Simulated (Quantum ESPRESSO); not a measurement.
Crystal: CsH.

```
CELL_PARAMETERS angstrom
3.81841 0.00000 0.00000
0.00000 3.81841 0.00000
0.00000 0.00000 3.81841
ATOMIC_POSITIONS crystal
Cs 0.00000 0.00000 0.00000
H 0.50000 0.50000 0.50000
```

The cell comes from a database or a generator and needn't be the stable form of this composition.

| Property | Result |
| --- | --- |
| Program | Quantum ESPRESSO 7.5 |
| Task | single point |
| Functional | PBE |
| Potentials or basis | SSSP 1.3 efficiency PBE |
| Cutoff | 816 eV |
| Density cutoff | 6531 eV |
| k mesh | 7 × 7 × 7 |
| Occupations | fermi-dirac, width 0.05 eV |
| Spin | no spin polarisation |

On this cell: pressure 0.3 GPa; largest force zero by symmetry; band gap on the k mesh 3.08 eV, indirect (least direct gap 3.18 eV).

The same run follows on a disturbed copy (atoms moved at random, drawn with an rms of 0.05 Å):

```
Cs H
1.0
     3.81841    0.00000    0.00000
     0.00000    3.81841    0.00000
     0.00000    0.00000    3.81841
Cs H
1 1
Direct
  0.98351 0.99981 0.99523
  0.50324 0.49346 0.50538
```

Question: What changes?

Answer: The energy moves by +0.7 meV/atom; pressure 0.3 GPa; largest force 0.031 eV/Å; band gap on the k mesh 3.09 eV, indirect (least direct gap 3.18 eV).

Forces on the atoms (eV/Å):
```
Cs   0.027 -0.009  0.014
H   -0.027  0.009 -0.014
```

Caveats: spin-orbit coupling is left out, which moves the levels of the heavy elements; an odd mesh through Γ misses points on the zone boundary, where band edges often lie.

Cost: of two timed runs behind this (PBE single point; inputs of 2 atoms), the shorter took 15 s of wall time and the longer 36 s, on one thread of AMD EPYC 9R14 (Zen 4). Launch command of the longer: `OMP_NUM_THREADS=1 pw.x -in pw.in > pw.out`. The hosts were shared, so the times are rough.
